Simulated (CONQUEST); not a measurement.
**AlAs under changes of volume**

One of the cells (22.675 Å³/atom); the others are scaled copies at fixed shape and fractional positions:

```
As Al
1.0
     4.00279    0.00000    0.00000
     0.00000    4.00279    0.00000
     0.00000    0.00000    5.66080
As Al
2 2
Direct
  0.00000 0.50000 0.25000
  0.50000 0.00000 0.75000
  0.00000 0.00000 0.00000
  0.50000 0.50000 0.50000
```

```yaml
Program: CONQUEST 1.3
Functional: PBE
Potentials_or_basis: PseudoDojo NC PBE, SZ, grid of 40 × 40 × 60 points
k_mesh: 7 × 7 × 5
Occupations: fermi-dirac, width 0.05 eV
Spin: no spin polarisation
```

```csv
volume (Å³/atom),energy over the lowest point (meV/atom),pressure (GPa),gap on the mesh (eV)
21.314,141.86,14.3,2.95
21.768,104.53,11.9,2.73
22.221,73.55,9.9,2.51
22.675,48.43,8.0,2.31
23.128,28.04,6.5,2.11
23.582,?,?,?
24.035,0.00,3.4,1.75
```

Question: What does the run at 23.582 Å³/atom give?

Answer: Energy over the lowest point 11.86 meV/atom; pressure 4.9 GPa; gap on the mesh 1.93 eV.

Worked out: A Birch-Murnaghan fit of order 3 (a polynomial in V^(-2/3)) to the other rows has no minimum within the range. It gives 12.11 meV/atom at 23.582 Å³/atom, against the run's 11.86, and -dE/dV = 4.9 GPa, against 4.9. A straight line through the other rows of the gap, of slope -10 eV per unit of ln V, gives 1.93 eV, against the run's 1.93.

Energies are extrapolated to zero smearing.

Caveats: the atomic basis is small; an odd mesh through Γ misses points on the zone boundary, where band edges often lie; the basis of atomic orbitals isn't converged, which shifts pressures, moduli and gaps; the run breaks the cell's symmetry a little. Spin-orbit coupling on As is left out.

Run times: 7 timed runs behind this (PBE equation of state) needed 36 to 44 s of wall time each (median 39 s), on one thread of AMD EPYC 7571. Launch command: `Conquest`. The hosts were shared, so the times are rough.
